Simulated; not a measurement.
Crystal: NiS.

```
Ni S
1.0
     3.42500    0.00000    0.00000
    -1.71250    2.96614    0.00000
     0.00000    0.00000    5.34000
Ni S
2 2
Direct
  0.00000 0.00000 0.50000
  0.00000 0.00000 0.00000
  0.66667 0.33333 0.75000
  0.33333 0.66667 0.25000
```

* Program: an electronic-structure code
* Task: relaxation of cell and atoms
* Functional: PBEsol
* Potentials or basis: all-electron LAPW, scalar-relativistic
* Basis error allowed: 0.002 eV/atom
* k mesh: 9 × 9 × 5
* Occupations: fermi-dirac, width 0.05 eV
* Spin: collinear spin, ferromagnetic start
* Starting moments: [1.0, 1.0, 0.0, 0.0] μB

At the start: volume 13.56 Å³/atom.

**Question.** How do energy, volume and symmetry change on relaxing?

**Answer.** Over 6 steps the energy falls by 28.7 meV/atom and the volume is 12.75 Å³/atom (-6.0 %); space group P6_3/mmc (No. 194, to 0.05 Å); moment 0.00 μB per cell.

The path:
| step | energy change (eV) | largest force (eV/Å) | volume (Å³) |
| --- | --- | --- | --- |
| 1 | 0.0000 | 0.0000 | 54.25 |
| 2 | -0.0907 | 0.0000 | 52.43 |
| 3 | -0.1138 | 0.0000 | 50.77 |
| 4 | -0.1148 | 0.0000 | 50.96 |
| 5 | -0.1148 | 0.0000 | 51.00 |
| 6 | -0.1150 | 0.0000 | 51.00 |

Final structure:
```xyz
4
Lattice="3.4037 0.0000 0.0000 -1.7019 2.9477 0.0000 0.0000 0.0000 5.0827" Properties=species:S:1:pos:R:3 pbc="T T T"
Ni    0.0000    0.0000    2.5414
Ni    0.0000    0.0000    0.0000
S     1.7019    0.9826    3.8120
S     0.0000    1.9651    1.2707
```

Caveat: the starting moments weren't kept.

Cost: the PBEsol cell relaxation behind this (4 atoms in its input) took 31 s of wall time on 4 threads of Intel Xeon 6975P-C (Granite Rapids), with a peak memory of 0.63 GiB. Launch command: `dft run input.yaml --threads 4 --pin off --max-ram 12288MiB --backend cpu --events-out ev --progress --plain --runs-dir out`. The host was shared with other jobs. The program was a development build.
